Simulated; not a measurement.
## Trial inputs on CaSi2

All trials start from this input:

```yaml
crystal:
  lattice:
    - [1.9191307342, 1.108010646, 5.2785132902]
    - [-1.9191307342, 1.108010646, 5.2785132902]
    - [0.0, -2.216021292, 5.2785132902]
  atoms:
    - { symbol: Ca, position: [0.0, 0.0, 0.0] }
    - { symbol: Si, position: [0.80316045, 0.80316045, 0.80316045] }
    - { symbol: Si, position: [0.19683955, 0.19683955, 0.19683955] }
basis:
  ecutwfc: 420
kpoints:
  mp_grid: { grid: [6, 6, 6] }
hamiltonian:
  xc: pbe
scf:
  occupations: { method: gaussian, width: 0.1 }
output:
  forces: true
  stress: true
  eigenvalues: true
```

Command:

```bash
dft run input.yaml --threads 1 --pin off --max-ram 1331MiB --backend cpu --events-out ev --progress --plain --runs-dir out
```

The run converges in 6 SCF iterations on 32 irreducible k-points: pressure 0.33 GPa, largest force 0.050 eV/Å, no gap.

Settings here are deliberately varied, not converged. Each trial's input is given as a difference from the reference's; energies are extrapolated to zero smearing where there is one, and pressure is positive in compression. Charged cells sit in a uniform background, and their pressures hang on that convention.

Trial 1:

```diff
 basis:
-  ecutwfc: 420
+  ecutwfc: "24 Ha"
 kpoints:
-  mp_grid: { grid: [6, 6, 6] }
+  mp_grid: { grid: [3, 3, 3], shift: [0, 0, 0.5] }
 hamiltonian:
-  xc: pbe
+  xc: rpbe
+  dispersion: none
 scf:
-  occupations: { method: gaussian, width: 0.1 }
+  occupations: { method: fermi_dirac, width: "0.02 Ry" }
+  n_extra_bands: 30
+  max_iter: 40
```

The run converges in 7 SCF iterations on 10 irreducible k-points: pressure 1.72 GPa, largest force 0.119 eV/Å, no gap. It warns that the mesh lowers the symmetry. Forces of RPBE on these PAW sets can be off by 10 %.

Trial 2:

```diff
+total_charge: -1
 basis:
-  ecutwfc: 420
+  ecutwfc: 500
 kpoints:
-  mp_grid: { grid: [6, 6, 6] }
+  mp_grid: { grid: [3, 3, 3] }
 hamiltonian:
-  xc: pbe
+  xc: r2scan
 scf:
+  n_extra_bands: 1
```

The run converges in 8 SCF iterations on 6 irreducible k-points: pressure -11.21 GPa (with the neutralising background of the charged cell), largest force 0.344 eV/Å, no gap.

Trial 3:

```diff
 basis:
+  ecutrho_ratio: 3
 kpoints:
-  mp_grid: { grid: [6, 6, 6] }
+  mp_grid: { kspacing: 0.33 }
 hamiltonian:
-  xc: pbe
+  xc: pbesol
```

The run converges in 6 SCF iterations on 32 irreducible k-points: pressure -1.51 GPa, largest force 0.015 eV/Å, no gap. It warns that the density cutoff lies under the recommended one.

Trial 4:

```diff
 scf:
-  occupations: { method: gaussian, width: 0.1 }
+  occupations: { method: fermi_dirac, width: "100 K" }
+  mixing: { beta: 0.067 }
+  max_iter: 53
```

The run converges in 6 SCF iterations on 32 irreducible k-points: energy 0.05 meV per atom below the reference, pressure 0.32 GPa, largest force 0.057 eV/Å, no gap.

Trial 5:

```diff
 basis:
-  ecutwfc: 420
+  precision: single
 kpoints:
-  mp_grid: { grid: [6, 6, 6] }
+  mp_grid: { grid: [6, 6, 6], kspacing: 0.4 }
 hamiltonian:
-  xc: pbe
+  xc: pbesol
 scf:
-  occupations: { method: gaussian, width: 0.1 }
+  occupations: { method: cold, width: 0.017 }
+  max_iter: 56
```

The program refuses the input:

```text
Error: YAML parse error: error: line 11 column 14: unknown variant `single`, expected one of auto, f64
```

Next try, with these keys changed back:

```diff
-basis:
-  precision: single
+basis: {}
```

The program refuses the input:

```text
Error: invalid value for `kpoints.mp_grid.kspacing`: mutually exclusive with `grid` — set one or the other
```

Next try, with these keys changed back:

```diff
 kpoints:
-  mp_grid: { grid: [6, 6, 6], kspacing: 0.4 }
+  mp_grid: { grid: [6, 6, 6] }
```

The run converges in 6 SCF iterations on 32 irreducible k-points: pressure -1.50 GPa, largest force 0.035 eV/Å, no gap.

Trial 6 (volume scaled):

```diff
 crystal:
   lattice:
-    - [1.9191307342, 1.108010646, 5.2785132902]
-    - [-1.9191307342, 1.108010646, 5.2785132902]
-    - [0.0, -2.216021292, 5.2785132902]
+    - [1.7999310826, 1.039190695, 4.9506581138]
+    - [-1.7999310826, 1.039190695, 4.9506581138]
+    - [0.0, -2.0783813901, 4.9506581138]
 basis:
+  precision: f64
 scf:
-  occupations: { method: gaussian, width: 0.1 }
+  occupations: { method: gaussian }
```

The run converges in 6 SCF iterations on 32 irreducible k-points: energy 205 meV per atom above the reference, pressure 19.24 GPa, largest force 0.811 eV/Å, no gap.

Wall time of the runs with 3 atoms in the input, where recorded: PBE single point (3 runs), 3.1 to 3.8 s each; RPBE single point, 4.8 s; PBEsol single point (2 runs), 3.9 to 5.8 s each; r2SCAN single point, 6.7 s. They ran on one thread (processor not recorded). Each time covers all that its run computed. The program was a development build.
